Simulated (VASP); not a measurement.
# Compounds in the zincblende structure: equation of state in MP2

HF, MP2 total energies, VASP 6.6.1. k mesh of the Hartree-Fock energy: 4 × 4 × 4; Volumes (share of the given one): 0.92, 0.96, 1, 1.04, 1.08; Algorithm: Laplace-transformed MP2. Cutoff, mesh and other numerical settings are chosen for each system.

| System |
|---|
| SiC |
| BP |
| AlP |
| BeS |
| BAs |
| BeSe |
| BeTe |

Order these by MP2 volume at rest, the largest first.

## Answer

| System | MP2 volume at rest (Å³/atom) | MP2 bulk modulus (GPa) | PBE volume at rest (Å³/atom) | PBE bulk modulus (GPa) |
|---|---|---|---|---|
| BeTe | 22.35 | 69 | 22.94 | 56 |
| AlP | 20.46 | 99 | 20.95 | 84 |
| BeSe | 17.05 | 68 | 17.51 | 75 |
| BeS | 14.41 | 101 | 14.62 | 91 |
| BAs | 13.65 | 143 | 14.02 | 132 |
| BP | 11.57 | 174 | 11.85 | 161 |
| SiC | 10.34 | 229 | 10.53 | 215 |

Limits: noted for SiC, BP, BeSe, BeTe: the MP2 correlation energy is summed on a 3×3×3 mesh only, so its volume and modulus aren't fully converged; noted for AlP, BeS, BAs: the MP2 correlation energy is summed on a 2×2×2 mesh only, so its volume and modulus aren't fully converged; noted for BeSe, BeTe: the Hartree-Fock minimum lies beyond the computed volumes, so it's extrapolated.

## Input for BeS

INCAR.step1:
```
ALGO = Normal
EDIFF = 1E-7
ENCUT = 300
GGA = PE
ISMEAR = 0
LASPH = T
LCHARG = F
LREAL = F
LWAVE = T
PREC = Accurate
SIGMA = 0.01
```

INCAR.step2:
```
AEXX = 1.0
AGGAC = 0.0
ALDAC = 0.0
ALGO = All
EDIFF = 1E-6
ENCUT = 300
GGA = PE
HFRCUT = -1
ISMEAR = 0
KPAR = 8
LASPH = T
LCHARG = F
LHFCALC = T
LREAL = F
LWAVE = F
PREC = Accurate
PRECFOCK = Fast
SIGMA = 0.01
```

INCAR.step3:
```
ALGO = Normal
EDIFF = 1E-6
ENCUT = 300
GGA = PE
ISMEAR = 0
LASPH = T
LCHARG = F
LREAL = F
LWAVE = T
PREC = Accurate
SIGMA = 0.01
```

INCAR.step4:
```
AEXX = 1.0
AGGAC = 0.0
ALDAC = 0.0
ALGO = All
EDIFF = 1E-7
ENCUT = 300
GGA = PE
HFRCUT = -1
ISMEAR = 0
LASPH = T
LCHARG = F
LHFCALC = T
LORBITALREAL = T
LREAL = F
LWAVE = T
PREC = Accurate
PRECFOCK = Fast
SIGMA = 0.01
```

INCAR.step5, as INCAR.step4 but for:
```
- ALGO = All
- EDIFF = 1E-7
+ ALGO = Exact
+ EDIFF = 1E-8
+ NBANDS = 331
+ NELM = 1
```

INCAR.step6, as INCAR.step5 but for:
```
- ALGO = Exact
- HFRCUT = -1
- LWAVE = T
- NBANDS = 331
- NELM = 1
+ ALGO = ACFDTRK
+ KPAR = 4
+ LMP2LT = T
+ LWAVE = F
+ NBANDS = 336
+ NOMEGA = 6
```

INCAR.step11:
```
AEXX = 1.0
AGGAC = 0.0
ALDAC = 0.0
ALGO = Exact
EDIFF = 1E-8
ENCUT = 300
GGA = PE
HFRCUT = -1
ISMEAR = 0
LASPH = T
LCHARG = F
LHFCALC = T
LORBITALREAL = T
LREAL = F
LWAVE = T
NBANDS = 332
NELM = 1
PREC = Accurate
PRECFOCK = Fast
SIGMA = 0.01
```

INCAR.step17, as INCAR.step11 but for:
```
- NBANDS = 332
+ NBANDS = 344
```

INCAR.step18, as INCAR.step17 but for:
```
- ALGO = Exact
- HFRCUT = -1
- LWAVE = T
- NELM = 1
+ ALGO = ACFDTRK
+ KPAR = 4
+ LMP2LT = T
+ LWAVE = F
+ NOMEGA = 6
```

INCAR.step29:
```
AEXX = 1.0
AGGAC = 0.0
ALDAC = 0.0
ALGO = Exact
EDIFF = 1E-8
ENCUT = 300
GGA = PE
HFRCUT = -1
ISMEAR = 0
LASPH = T
LCHARG = F
LHFCALC = T
LORBITALREAL = T
LREAL = F
LWAVE = T
NBANDS = 368
NELM = 1
PREC = Accurate
PRECFOCK = Fast
SIGMA = 0.01
```

INCAR.step30, as INCAR.step29 but for:
```
- ALGO = Exact
- HFRCUT = -1
- LWAVE = T
- NELM = 1
+ ALGO = ACFDTRK
+ KPAR = 4
+ LMP2LT = T
+ LWAVE = F
+ NOMEGA = 6
```

KPOINTS.step1:
```
k-points
0
Gamma
  4 4 4
```

KPOINTS.step3:
```
k-points
0
Gamma
  2 2 2
```

POSCAR.step1:
```
BeS
1.0
    0.0000000000      2.3585279036      2.3585279036
    2.3585279036      0.0000000000      2.3585279036
    2.3585279036      2.3585279036      0.0000000000
S Be
1 1
Direct
    0.7500000000      0.7500000000      0.7500000000
    0.0000000000      0.0000000000      0.0000000000
```

POSCAR.step7:
```
BeS
1.0
    0.0000000000      2.3922257121      2.3922257121
    2.3922257121      0.0000000000      2.3922257121
    2.3922257121      2.3922257121      0.0000000000
S Be
1 1
Direct
    0.7500000000      0.7500000000      0.7500000000
    0.0000000000      0.0000000000      0.0000000000
```

POSCAR.step13:
```
BeS
1.0
    0.0000000000      2.4250000000      2.4250000000
    2.4250000000      0.0000000000      2.4250000000
    2.4250000000      2.4250000000      0.0000000000
S Be
1 1
Direct
    0.7500000000      0.7500000000      0.7500000000
    0.0000000000      0.0000000000      0.0000000000
```

POSCAR.step19:
```
BeS
1.0
    0.0000000000      2.4569115543      2.4569115543
    2.4569115543      0.0000000000      2.4569115543
    2.4569115543      2.4569115543      0.0000000000
S Be
1 1
Direct
    0.7500000000      0.7500000000      0.7500000000
    0.0000000000      0.0000000000      0.0000000000
```

POSCAR.step25:
```
BeS
1.0
    0.0000000000      2.4880150024      2.4880150024
    2.4880150024      0.0000000000      2.4880150024
    2.4880150024      2.4880150024      0.0000000000
S Be
1 1
Direct
    0.7500000000      0.7500000000      0.7500000000
    0.0000000000      0.0000000000      0.0000000000
```

Commands (each step's output is kept before the next begins):
```
cat potpaw_PBE.64/S_GW/POTCAR potpaw_PBE.64/Be_GW/POTCAR > POTCAR
cp INCAR.step1 INCAR
cp KPOINTS.step1 KPOINTS
cp POSCAR.step1 POSCAR
mpirun -np 8 vasp_std > vasp.out
cp INCAR.step2 INCAR
mpirun -np 8 vasp_std > vasp.out
rm WAVECAR CHG
cp INCAR.step3 INCAR
cp KPOINTS.step3 KPOINTS
mpirun -np 8 vasp_std > vasp.out
cp INCAR.step4 INCAR
mpirun -np 8 vasp_std > vasp.out
cp INCAR.step5 INCAR
mpirun -np 8 vasp_std > vasp.out
cp INCAR.step6 INCAR
mpirun -np 8 vasp_std > vasp.out
rm WAVECAR CHG
cp INCAR.step1 INCAR
cp KPOINTS.step1 KPOINTS
cp POSCAR.step7 POSCAR
mpirun -np 8 vasp_std > vasp.out
cp INCAR.step2 INCAR
mpirun -np 8 vasp_std > vasp.out
rm WAVECAR CHG
cp INCAR.step3 INCAR
cp KPOINTS.step3 KPOINTS
mpirun -np 8 vasp_std > vasp.out
cp INCAR.step4 INCAR
mpirun -np 8 vasp_std > vasp.out
cp INCAR.step11 INCAR
mpirun -np 8 vasp_std > vasp.out
cp INCAR.step6 INCAR
mpirun -np 8 vasp_std > vasp.out
rm WAVECAR CHG
cp INCAR.step1 INCAR
cp KPOINTS.step1 KPOINTS
cp POSCAR.step13 POSCAR
mpirun -np 8 vasp_std > vasp.out
cp INCAR.step2 INCAR
mpirun -np 8 vasp_std > vasp.out
rm WAVECAR CHG
cp INCAR.step3 INCAR
cp KPOINTS.step3 KPOINTS
mpirun -np 8 vasp_std > vasp.out
cp INCAR.step4 INCAR
mpirun -np 8 vasp_std > vasp.out
cp INCAR.step17 INCAR
mpirun -np 8 vasp_std > vasp.out
cp INCAR.step18 INCAR
mpirun -np 8 vasp_std > vasp.out
rm WAVECAR CHG
cp INCAR.step1 INCAR
cp KPOINTS.step1 KPOINTS
cp POSCAR.step19 POSCAR
mpirun -np 8 vasp_std > vasp.out
cp INCAR.step2 INCAR
mpirun -np 8 vasp_std > vasp.out
rm WAVECAR CHG
cp INCAR.step3 INCAR
cp KPOINTS.step3 KPOINTS
mpirun -np 8 vasp_std > vasp.out
cp INCAR.step4 INCAR
mpirun -np 8 vasp_std > vasp.out
cp INCAR.step17 INCAR
mpirun -np 8 vasp_std > vasp.out
cp INCAR.step18 INCAR
mpirun -np 8 vasp_std > vasp.out
rm WAVECAR CHG
cp INCAR.step1 INCAR
cp KPOINTS.step1 KPOINTS
cp POSCAR.step25 POSCAR
mpirun -np 8 vasp_std > vasp.out
cp INCAR.step2 INCAR
mpirun -np 8 vasp_std > vasp.out
rm WAVECAR CHG
cp INCAR.step3 INCAR
cp KPOINTS.step3 KPOINTS
mpirun -np 8 vasp_std > vasp.out
cp INCAR.step4 INCAR
mpirun -np 8 vasp_std > vasp.out
cp INCAR.step29 INCAR
mpirun -np 8 vasp_std > vasp.out
cp INCAR.step30 INCAR
mpirun -np 8 vasp_std > vasp.out
```

Cost: 7 timed runs behind this (inputs of 2 atoms) needed 4.5 to 95 min of wall time each (median 36 min), on 8 to 16 MPI ranks of various AMD EPYC and Intel Xeon processors. The hosts were shared with other jobs.
